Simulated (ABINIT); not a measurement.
BRh: single point with PBE

The system is BRh.

```xyz
4
Lattice="3.3771 0.0000 0.0000 -1.6885 2.9246 0.0000 0.0000 0.0000 4.0957" Properties=species:S:1:pos:R:3 pbc="T T T"
Rh    0.0000    1.9498    1.0239
Rh    1.6885    0.9749    3.0718
B     0.0000    0.0000    2.0478
B     0.0000    0.0000    0.0000
```

The cell comes from a database or a generator and needn't be the stable form of this composition.

```
Program                                         : ABINIT 10.8.3 (patched build)
Task                                            : single point
Functional                                      : PBE
Potentials or basis                             : JTH PAW PBE v2.0
Cutoff                                          : 435 eV
k mesh                                          : 9 × 9 × 7
Occupations                                     : fermi-dirac, width 0.05 eV
Spin                                            : no spin polarisation
Fine-grid cutoff                                : 870.764 eV
Exchange and correlation inside the PAW spheres : full angular mesh (pawxcdev 0, this build's default; the released program takes 1)
```

| Property | Result |
| --- | --- |
| Pressure | 3.2 GPa |
| Band gap on the k mesh | none (metal or under the smearing width) |
| Valence electrons inside the program's atomic spheres | Rh 15.04; B 1.73 |

Stress tensor (GPa, compression positive):
```
2.97 0.00 0.00
0.00 2.97 0.00
0.00 0.00 3.62
```

Levels at points of the mesh, in eV from the Fermi level:
```tsv
k point	band 16	band 17	band 18	band 19	band 20	band 21	band 22	band 23	band 24
(0.00, 0.00, 0.00)	-3.46	-3.46	-2.91	-2.91	-2.35	-0.09	5.62	5.63	6.20
```

Wall time 45 s on 1 thread of Arm Neoverse V1, on a shared host, peak memory 0.13 GiB.
